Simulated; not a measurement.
# Relaxing HRh

These are results of an electronic-structure code, DFT PBE, scalar-relativistic, plane waves, PAW, not measurements. (420 eV cutoff, 18×18×18 k-mesh, Gaussian smearing of 0.10 eV, no spin polarisation)

What was changed: relaxed at -1 GPa.

Command:

```bash
dft run input.yaml --threads 1 --pin off --max-ram 1331MiB --backend cpu --events-out ev --progress --plain --runs-dir out
```

Input:

```yaml
crystal:
  lattice:
    - [0.0, 2.0263395573, 2.0263395573]
    - [2.0263395573, 0.0, 2.0263395573]
    - [2.0263395573, 2.0263395573, 0.0]
  atoms:
    - { symbol: H, position: [0.5, 0.5, 0.5] }
    - { symbol: Rh, position: [0.0, 0.0, 0.0] }
basis:
  ecutwfc: 420
kpoints:
  mp_grid: { grid: [18, 18, 18] }
hamiltonian:
  xc: pbe
scf:
  occupations: { method: gaussian, width: 0.1 }
output:
  forces: true
  stress: true
  eigenvalues: true
relax:
  adjacent_minimum: "off"
  f_tol: 0.008
  max_steps: 50
  cell: { stress_tol: 0.08, p_target: -1.0 }
```

F is the free energy. Steps run on the plane waves of an earlier cell, but the last one, and at times one on the way, on a freshly chosen basis, so a repeated geometry can differ a little in energy. The relaxation lowers the enthalpy F + PV at the target pressure, so F itself can rise.

Steps:

| step | F − F(1) (eV) | largest force component (eV/Å) | V (Å³/atom) | P (GPa) |
| --- | --- | --- | --- | --- |
| 1 | 0.0000 | 0.000 | 8.320 | -2.20 |
| 2 | -0.0014 | 0.000 | 8.231 | 0.23 |
| 3 | -0.0010 | 0.000 | 8.276 | -1.01 |
| 4 | -0.0009 | 0.000 | 8.276 | -1.01 |

Relaxed structure:

```yaml
crystal:
  lattice:
    - [0.00000, 2.02273, 2.02273]
    - [2.02273, 0.00000, 2.02273]
    - [2.02273, 2.02273, 0.00000]
  atoms:
    - { symbol: H, position: [0.50000, 0.50000, 0.50000] }
    - { symbol: Rh, position: [0.00000, 0.00000, 0.00000] }
```

It takes space group Fm-3m (No. 225, cubic). The conventional cell has a = 4.045 Å, b = 4.045 Å, c = 4.045 Å, α = 90.00°, β = 90.00°, γ = 90.00°. Around H (site symmetry m-3m) lie 6 Rh at 2.02 Å. Rh (site symmetry m-3m) is surrounded by 6 H at 2.02 Å.

The run converged. The run took about 12 core-seconds.